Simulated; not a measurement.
# EuZn2P2 (P-3m1): notebook, part 2 of 2

### Step 4. Relaxation of cell and atoms, RPBE+D4, collinear spin, ferromagnetic start

Contents of input.yaml:

```yaml
crystal:
  lattice:
    - [4.0641881185, 0.0, 0.0]
    - [-2.0320940593, 3.5196901564, 0.0]
    - [0.0, 0.0, 6.91072704]
  atoms:
    - { symbol: Eu, position: [0.0, 0.0, 0.0], spin: 7.0 }
    - { symbol: Zn, position: [0.3333333333, 0.6666666667, 0.63405857] }
    - { symbol: Zn, position: [0.6666666667, 0.3333333333, 0.36594143] }
    - { symbol: P, position: [0.3333333333, 0.6666666667, 0.27023382] }
    - { symbol: P, position: [0.6666666667, 0.3333333333, 0.72976618] }
hamiltonian:
  xc: rpbe
  pseudopotentials: { kind: paw }
  dispersion: d4
magnetization:
  spin_polarized: true
kpoints:
  mp_grid: { grid: [8, 8, 4] }
scf:
  occupations: { method: fermi_dirac, width: 0.05 }
output:
  forces: true
  stress: true
  write_density: true
  write_potential: true
  elf: true
  volumetric_format: npy
relax:
  f_tol: 0.01
  max_steps: 40
  cell: { stress_tol: 0.05 }
```

Potentials or basis: built-in PAW.

Run with:

```bash
$ dft run input.yaml --threads 2 --pin off --max-ram 5632MiB --backend cpu --events-out ev --progress --plain --runs-dir out
```

Output:

```text
Warning: RAYON_NUM_THREADS=2 ignored (pool sized by the plan → 2); use --threads N
Engine: dft, x86_64-unknown-linux-gnu
Pseudopotentials: kind: paw
Pseudopotential: Eu, paw, valence charge 17, recommended cutoff 420 eV (normal), Eu.paw
Pseudopotential: Zn, paw, valence charge 12, recommended cutoff 420 eV (normal), Zn.paw
Pseudopotential: P, paw, valence charge 5, recommended cutoff 420 eV (normal), P.paw
Functional definition: RPBE
  parameter kappa = 0.804
  parameter beta = 0.06672455060314922
  exchange = rpbe_x(kappa = kappa, mu = beta*pi^2/3)
  correlation = pbe_c(beta = beta)
Crystal: 5 atoms, lattice volume = 98.856 Å³
Basis set: ecut = 420 eV, 1955 PW (Γ), exchange–correlation on 60×60×96 points (8 copies of the dense FFT grid, shifted against one another)
[... 127 lines left out ...]
  atom   5  P      0.00000000     0.00000000     0.00329571
  max |Σ_I F_I| component: 1.85e-17 eV/Å
--- Stress (GPa, compression-positive) ---
       -0.022104      -0.000000      -0.000000
       -0.000000      -0.022104       0.000000
       -0.000000       0.000000      -0.047331
  P = ⅓ Tr σ = -0.0305 GPa (-0.305 kbar)
--- Band table (eV; the first three rows and the last of 70) ---
  k-point 0 ↑: bands = ["-30.2292", "-9.1652", "-8.9012", "-8.9012", "-1.5230", "0.0146", "2.9627", "2.9627", "3.0240", "3.0240", "3.2927", "3.2927", "3.3892", "3.3995", "3.5443", "3.5443", "4.9556", "8.7473", "8.7473", "9.7777", "9.8791", "9.8791", "10.6151", "10.7378", "10.7378", "10.8434", "11.0982", "11.3250", "11.3250", "11.7742", "11.8530", "12.4719", "12.7068", "12.7068", "13.6459"]
  k-point 1 ↑: bands = ["-30.2292", "-9.1672", "-8.9012", "-8.9012", "-1.3602", "-0.2242", "2.9560", "2.9560", "3.0303", "3.0303", "3.1741", "3.2977", "3.2977", "3.4229", "3.5389", "3.5389", "5.5869", "8.8865", "8.8865", "9.0173", "9.6904", "9.6904", "10.5686", "10.7415", "10.7415", "10.8362", "10.8434", "11.1256", "11.1256", "11.4034", "12.6558", "12.7622", "12.7622", "13.2707", "13.9955"]
  k-point 2 ↑: bands = ["-30.2292", "-9.1692", "-8.9012", "-8.9012", "-1.0818", "-0.5764", "2.9500", "2.9500", "3.0361", "3.0361", "3.0515", "3.3026", "3.3026", "3.4237", "3.5334", "3.5334", "6.3875", "8.0870", "9.2573", "9.2573", "9.2609", "9.2609", "10.5721", "10.7447", "10.7447", "10.7993", "10.8434", "11.0050", "11.0050", "11.2524", "12.6756", "12.6756", "12.8714", "14.3428", "14.8693"]
  k-point 34 ↓: bands = ["-27.1127", "-6.9630", "-6.8334", "-6.7850", "-0.0486", "0.2200", "3.1289", "3.1405", "3.1569", "3.2029", "3.2190", "3.3082", "3.3102", "3.4639", "3.6757", "3.7224", "5.2766", "5.4549", "6.6796", "7.6852", "8.1077", "8.6666", "12.4831", "13.0718", "14.1318", "14.6581", "14.9270", "15.0693", "15.4690", "15.4922", "15.5435", "15.8883", "15.8989", "16.2267", "16.2850"]
--- Relaxed structure (3 steps of the walk, 3 accepted, 1 SCFs on fresh bases) ---
  F+E_penalty+E_count = -16950.88744679 eV   max|allowed force component| = 3.296e-3 eV/Å   (the final SCF, on the basis selected at the relaxed cell)
  cell:  # Å, volume = 95.2630 Å³
    - [4.02830123057945, 2.8612679413024115e-11, 5.6274695261111665e-19]
    - [-2.014150615314504, 3.4886111997636133, 1.537453266479251e-18]
    - [9.568923653584216e-19, 3.5711709252709255e-18, 6.778751452873471]
  atoms:
    - { symbol: Eu, position: [6.979448816943961e-34, 2.0063536316154274e-35, 1.5560025441494022e-34] }
    - { symbol: Zn, position: [0.33333333333333337, 0.6666666666666669, 0.633519659083191] }
    - { symbol: Zn, position: [0.6666666666666667, 0.33333333333333337, 0.36648034091680903] }
    - { symbol: P, position: [0.33333333333333337, 0.6666666666666669, 0.2656891141303075] }
    - { symbol: P, position: [0.6666666666666667, 0.33333333333333337, 0.7343108858696926] }
```

rho_z.tsv:

```text
# z_ang	rho[e/angstrom^3]	rho_spin[e/angstrom^3]
# format = dft-planar-average/11
# lattice	4.028301231	0.000000000	0.000000000
# lattice	-2.014150615	3.488611200	0.000000000
# lattice	0.000000000	0.000000000	6.778751453
# sites	5
# site	63	0.000000000	0.000000000	0.000000000
# site	30	-0.000000000	2.325740800	4.294472309
# site	30	2.014150615	1.162870400	2.484279143
# site	15	-0.000000000	2.325740800	1.801040468
# site	15	2.014150615	1.162870400	4.977710984
0.000000	1.063978e0	6.464672e-1
0.141224	1.001288e0	5.737267e-1
0.282448	8.422141e-1	4.028022e-1
0.423672	6.492712e-1	2.282752e-1
0.564896	4.766900e-1	1.107371e-1
0.706120	3.508669e-1	5.181364e-2
[... 40 lines left out ...]
6.496303	8.422141e-1	4.028022e-1
6.637527	1.001288e0	5.737267e-1
```

v_z.tsv:

```text
# z_ang	v_es[eV]	v_tot_up[eV]	v_tot_dn[eV]
# format = dft-planar-average/11
# xc	rpbe
# density_cutoff_ev	1680
# datasets	Eu=:simpson_from_first_knot:soft:shift=365288	Zn=:simpson_from_first_knot:soft:shift=482316	P=:simpson_from_first_knot:soft:shift=612624
# lattice	4.028301231	0.000000000	0.000000000
# lattice	-2.014150615	3.488611200	0.000000000
# lattice	0.000000000	0.000000000	6.778751453
# sites	5
# site	63	0.000000000	0.000000000	0.000000000
# site	30	-0.000000000	2.325740800	4.294472309
# site	30	2.014150615	1.162870400	2.484279143
# site	15	-0.000000000	2.325740800	1.801040468
# site	15	2.014150615	1.162870400	4.977710984
0.000000	6.554632e-1	-1.025772e1	-9.519342e0
0.141224	9.848814e-1	-9.912175e0	-9.171122e0
0.282448	1.914681e0	-8.909208e0	-8.167949e0
0.423672	3.279161e0	-7.365592e0	-6.665426e0
0.564896	4.866232e0	-5.497066e0	-4.891277e0
0.706120	6.401201e0	-3.646233e0	-3.148030e0
[... 40 lines left out ...]
6.496303	1.914681e0	-8.909208e0	-8.167949e0
6.637527	9.848814e-1	-9.912175e0	-9.171122e0
```

Run time: 81 s. Hardware: 2 threads of Intel Xeon at 2.50GHz (Skylake/Cascade Lake), shared host; peak memory 0.58 GiB.

What came out:

| Item | Value |
| --- | --- |
| Free energy | -16950.8874 eV |
| Relaxed volume | 19.05 Å³/atom |
| Relaxed cell | a = 4.028 Å, b = 4.028 Å, c = 6.779 Å, α = 90.00°, β = 90.00°, γ = 120.00° |
| Space group after relaxing (to 0.05 Å) | P-3m1 (No. 164) |
| Energy gained by relaxing | 6.4 meV/atom |
| Ionic steps | 4 |
| Pressure after relaxing | 0.0 GPa |
| Largest force after relaxing | 0.003 eV/Å |
| Band gap on the k mesh | none (metal or under the smearing width) |
| Net moment | 7.00 μB per cell |
| Absolute moment | 7.14 μB per cell |
| Site moments | Eu +6.70; Zn +0.00; P -0.02 μB |

Forces on the atoms (eV/Å):
```
Eu   0.000  0.000  0.000
Zn   0.000  0.000  0.000
Zn   0.000  0.000  0.000
P    0.000  0.000 -0.003
P    0.000  0.000  0.003
```

The path:
```tsv
step	energy change (eV)	largest force (eV/Å)	volume (Å³)
1	0.0000	0.1443	98.86
2	-0.0292	0.1861	94.66
3	-0.0340	0.0028	95.26
4	-0.0320	0.0033	95.26
```

Final structure:
```
Eu Zn P
1.0
     4.02830    0.00000    0.00000
    -2.01415    3.48861    0.00000
     0.00000    0.00000    6.77875
Eu Zn P
1 2 2
Direct
  0.00000 0.00000 0.00000
  0.33333 0.66667 0.63352
  0.66667 0.33333 0.36648
  0.33333 0.66667 0.26569
  0.66667 0.33333 0.73431
```

Caveat: the plane-wave basis is chosen anew once the cell has moved, so the energies of steps on either side of that aren't comparable; spin-orbit coupling is left out, which moves the levels of the heavy elements; a cell with one magnetic atom can't hold antiferromagnetic order, which such compounds often take; without U or exact exchange the f levels are misplaced, which can close gaps and shift moments and volumes; pairwise dispersion overbinds metals, which lowers pressure and volume; the PAW data sets come from PBE, with cores solved anew for the run's functional, which leaves a small shift of forces and pressure.

### Step 5. Relaxation of cell and atoms, BLYP+D3(BJ), collinear spin, ferromagnetic start

input.yaml: that of step 4 with these lines changed.

```diff
@@ -12,5 +12,5 @@
 hamiltonian:
-  xc: rpbe
+  xc: blyp
   pseudopotentials: { kind: paw }
-  dispersion: d4
+  dispersion: d3bj
 magnetization:
@@ -24,6 +24,2 @@
   stress: true
-  write_density: true
-  write_potential: true
-  elf: true
-  volumetric_format: npy
 relax:
```

Run with:

```bash
$ dft run input.yaml --threads 2 --pin off --max-ram 5632MiB --backend cpu --events-out ev --progress --plain --runs-dir out
```

Wall time 90 s (2 threads of Intel Xeon at 2.50GHz (Skylake/Cascade Lake), shared host); peak memory 0.59 GiB.

Results (log left out):

```
Free energy                            : -16971.7523 eV
Relaxed volume                         : 19.03 Å³/atom
Relaxed cell                           : a = 4.034 Å, b = 4.034 Å, c = 6.752 Å, α = 90.00°, β = 90.00°, γ = 120.00°
Space group after relaxing (to 0.05 Å) : P-3m1 (No. 164)
Energy gained by relaxing              : 7.7 meV/atom
Ionic steps                            : 5
Pressure after relaxing                : 0.0 GPa
Largest force after relaxing           : 0.005 eV/Å
Net moment                             : 6.99 μB per cell
Absolute moment                        : 7.08 μB per cell
Site moments                           : Eu +6.70; Zn +0.01; P -0.01 μB
```

Forces on the atoms (eV/Å):
```
Eu   0.000  0.000  0.000
Zn   0.000  0.000  0.005
Zn   0.000  0.000 -0.005
P    0.000  0.000  0.001
P    0.000  0.000 -0.001
```

Step by step:
```tsv
step	energy change (eV)	largest force (eV/Å)	volume (Å³)
1	0.0000	0.2136	98.86
2	-0.0290	0.2657	94.14
3	-0.0397	0.0084	95.26
4	-0.0398	0.0051	95.15
5	-0.0383	0.0052	95.15
```

Final structure:
```xyz
5
Lattice="4.0339 0.0000 0.0000 -2.0170 3.4935 0.0000 0.0000 0.0000 6.7522" Properties=species:S:1:pos:R:3 pbc="T T T"
Eu    0.0000    0.0000    0.0000
Zn    0.0000    2.3290    4.2903
Zn    2.0170    1.1645    2.4618
P     0.0000    2.3290    1.7893
P     2.0170    1.1645    4.9629
```

Caveat: the plane-wave basis is chosen anew once the cell has moved, so the energies of steps on either side of that aren't comparable; spin-orbit coupling is left out, which moves the levels of the heavy elements; a cell with one magnetic atom can't hold antiferromagnetic order, which such compounds often take; without U or exact exchange the f levels are misplaced, which can close gaps and shift moments and volumes; the PAW data sets come from PBE, with cores solved anew for the run's functional, which leaves a small shift of forces and pressure. The state reached can hang on the start; a lower one may exist.

### Step 6. Relaxation of cell and atoms, LDA, collinear spin, ferromagnetic start

input.yaml: that of step 5 with these lines changed.

```diff
@@ -12,5 +12,4 @@
 hamiltonian:
-  xc: blyp
+  xc: lda
   pseudopotentials: { kind: paw }
-  dispersion: d3bj
 magnetization:
@@ -24,2 +23,6 @@
   stress: true
+  write_density: true
+  write_potential: true
+  elf: true
+  volumetric_format: npy
 relax:
```

Potentials or basis: built-in PAW.

Run with:

```bash
$ dft run input.yaml --threads 2 --pin off --max-ram 5632MiB --backend cpu --events-out ev --progress --plain --runs-dir out
```

Wall time 1.8 min (2 threads of Intel Xeon at 2.50GHz (Skylake/Cascade Lake), shared host); peak memory 0.57 GiB.

Results (log left out):

| Quantity | Value |
| --- | --- |
| Free energy | -16513.9935 eV |
| Relaxed volume | 18.18 Å³/atom |
| Relaxed cell | a = 3.978 Å, b = 3.978 Å, c = 6.634 Å, α = 90.00°, β = 90.00°, γ = 120.00° |
| Space group after relaxing (to 0.05 Å) | P-3m1 (No. 164) |
| Energy gained by relaxing | 31.8 meV/atom |
| Ionic steps | 6 |
| Pressure after relaxing | 0.0 GPa |
| Band gap on the k mesh | none (metal or under the smearing width) |
| Net moment | 6.97 μB per cell |
| Absolute moment | 7.07 μB per cell |
| Site moments | Eu +6.65; Zn +0.01; P -0.01 μB |

Forces in eV/Å, atoms in the order of the input:
```
Eu   0.000  0.000  0.000
Zn   0.000  0.000 -0.002
Zn   0.000  0.000  0.002
P    0.000  0.000 -0.002
P    0.000  0.000  0.002
```

Step by step:
```tsv
step	energy change (eV)	largest force (eV/Å)	volume (Å³)
1	0.0000	0.0644	98.86
2	-0.1454	0.3741	90.62
3	-0.1613	0.0559	90.94
4	-0.1618	0.0229	90.94
5	-0.1619	0.0026	90.91
6	-0.1588	0.0024	90.91
```

Final structure:
```xyz
5
Lattice="3.9779 0.0000 0.0000 -1.9890 3.4450 0.0000 0.0000 0.0000 6.6340" Properties=species:S:1:pos:R:3 pbc="T T T"
Eu    0.0000    0.0000    0.0000
Zn    0.0000    2.2966    4.2266
Zn    1.9890    1.1483    2.4075
P     0.0000    2.2966    1.7577
P     1.9890    1.1483    4.8763
```

Levels at points of the mesh, in eV from the Fermi level:
Spin up:
| k point | band 26 | band 27 | band 28 | band 29 | band 30 | band 31 | band 32 | band 33 |
| --- | --- | --- | --- | --- | --- | --- | --- | --- |
| (0.00, 0.00, 0.00) | -0.24 | 0.09 | 0.32 | 0.32 | 0.73 | 0.82 | 1.47 | 1.51 |
| (0.00, 0.00, -0.50) | -0.28 | -0.24 | -0.06 | -0.06 | 0.12 | 1.48 | 1.48 | 1.85 |
| (0.00, -0.50, 0.00) | -0.33 | -0.33 | -0.29 | -0.26 | -0.20 | 2.34 | 2.82 | 4.38 |
| (0.00, -0.50, -0.50) | -0.33 | -0.32 | -0.31 | -0.13 | -0.06 | 1.33 | 2.11 | 2.57 |
Spin down:
```csv
k point,band 19,band 20,band 21,band 22,band 23,band 24,band 25,band 26
"(0.00, 0.00, 0.00)",-2.25,-0.69,-0.69,-0.66,0.28,1.22,1.63,1.99
"(0.00, 0.00, -0.50)",-1.67,-1.67,-1.62,-1.62,0.27,1.49,1.97,1.97
"(0.00, -0.50, 0.00)",-3.20,-3.14,-3.13,-2.40,-0.02,2.59,2.66,3.55
"(0.00, -0.50, -0.50)",-3.61,-3.61,-1.70,-1.50,0.07,1.10,2.37,2.57
```

Caveat: the plane-wave basis is chosen anew once the cell has moved, so the energies of steps on either side of that aren't comparable; spin-orbit coupling is left out, which moves the levels of the heavy elements; a cell with one magnetic atom can't hold antiferromagnetic order, which such compounds often take; without U or exact exchange the f levels are misplaced, which can close gaps and shift moments and volumes; the PAW data sets come from PBE, with cores solved anew for the run's functional, which leaves a small shift of forces and pressure. The state reached can hang on the start; a lower one may exist.

### Step 7. Summary

| level | gap on the mesh (eV) | pressure (GPa) | moment (μB) | relaxed volume (Å³/atom) |
| --- | --- | --- | --- | --- |
| RPBE | - | 0.0 | 6.99 | 20.62 |
| revPBE | none | 0.0 | 6.99 | 20.41 |
| RPBE+D4 | none | 0.0 | 7.00 | 19.05 |
| BLYP+D3(BJ) | - | 0.0 | 6.99 | 19.03 |
| LDA | none | 0.0 | 6.97 | 18.18 |

Alike in all rows: task relaxation of cell and atoms; potentials or basis built-in PAW; spin collinear, ferromagnetic start; cell relaxed; k mesh 8 × 8 × 4; cutoff (eV) 420; smearing fermi-dirac 0.05 eV.

Caveats: the plane-wave basis is chosen anew once the cell has moved, so the energies of steps on either side of that aren't comparable; spin-orbit coupling is left out, which moves the levels of the heavy elements; a cell with one magnetic atom can't hold antiferromagnetic order, which such compounds often take; without U or exact exchange the f levels are misplaced, which can close gaps and shift moments and volumes; the PAW data sets come from PBE, with cores solved anew for the run's functional, which leaves a small shift of forces and pressure; pairwise dispersion overbinds metals, which lowers pressure and volume (some runs).

Absolute energies hang on the potentials; compare differences alone.
